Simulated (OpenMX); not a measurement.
Set up this calculation in OpenMX 3.8.5, as an ASE script.

```
Task                : single point
Functional          : PBE
Dispersion          : D4
Potentials or basis : OpenMX 2013 PBE set, Au7.0-s3p2d2f1, Ti7.0-s3p2d2, grid cutoff 400 Ry
k mesh              : 7 × 7 × 5
Occupations         : fermi-dirac, width 0.05 eV
Spin                : no spin polarisation
Mixing scheme       : rmm-diisk
SCF threshold       : 1e-08 Ha
Solver              : band
Max SCF cycles      : 100
```

The system is TiAu.

```
Au Ti
1.0
     2.98648    0.00000    0.00000
    -1.49324    2.58636    0.00000
     0.00000    0.00000    4.55402
Au Ti
1 1
Direct
  0.33333 0.66667 0.50000
  0.00000 0.00000 0.00000
```

Measurements of this composition are mostly on another form, of space group No. 51.

The input as run:

run.py

```python
from ase import Atoms
from ase.calculators.openmx import OpenMX
from ase.calculators.mixing import SumCalculator
from dftd4.ase import DFTD4

atoms = Atoms(['Au', 'Ti'],
              cell=[[2.9864759274, 0.0, 0.0], [-1.4932379637, 2.5863640209, 0.0], [0.0, 0.0, 4.554018]],
              scaled_positions=[[0.3333333333, 0.6666666667, 0.5], [0.0, 0.0, 0.0]],
              pbc=True)

def calculator():
    omx = OpenMX(
        label='TiAu',
        command='openmx',
        nohup=True,
        xc='GGA-PBE',
        kpts=(7, 7, 5),
        system_currentdirectory='./',
        data_path='./DFT_DATA13',
        level_of_fileout=0,
        definition_of_atomic_species=[['Au', 'Au7.0-s3p2d2f1', 'Au_PBE13'], ['Ti', 'Ti7.0-s3p2d2', 'Ti_PBE13']],
        atoms_speciesandcoordinates_unit='Ang',
        atoms_speciesandcoordinates=[['1', 'Au', '0', '0', '0', 8.5, 8.5], ['2', 'Ti', '0', '0', '0', 6.0, 6.0]],
        scf_spinpolarization='off',
        scf_electronictemperature=580.226,
        scf_energycutoff=400.0,
        scf_maxiter=100,
        scf_eigenvaluesolver='band',
        scf_mixing_type='rmm-diisk',
        scf_init_mixing_weight=0.05,
        scf_min_mixing_weight=0.001,
        scf_max_mixing_weight=0.3,
        scf_mixing_history=25,
        scf_mixing_startpulay=8,
        scf_criterion=1e-08,
    )
    return SumCalculator([omx, DFTD4(method='pbe')])

atoms.calc = calculator()
print('stress_eV_A3', atoms.get_stress().round(8).tolist())
print('forces_eV_A', atoms.get_forces().round(6).tolist())
print('energy_eV', round(atoms.get_potential_energy(), 6))
print('dispersion_eV', round(atoms.calc.mixer.calcs[1].get_potential_energy(atoms), 6))
```

Potentials or basis: OpenMX 2013 PBE set, Au7.0-s3p2d2f1, Ti7.0-s3p2d2, grid cutoff 400 Ry.

Launch:

```sh
$ python run.py > run.log
```

Results of the run:

The pressure is -4.2 GPa. The largest force is 0.005 eV/Å. The band gap on the k mesh is none (metal or under the smearing width). The mulliken charges are Au -0.08; Ti +0.08 e. The dispersion energy per atom is -0.405 eV.

Caveat: Mulliken charges move with the basis; the basis of atomic orbitals isn't converged, which shifts pressures, moduli and gaps; pairwise dispersion overbinds metals, which lowers pressure and volume.

Wall time 110 s on 1 thread of Arm Neoverse V1, on a shared host, peak memory 0.84 GiB.
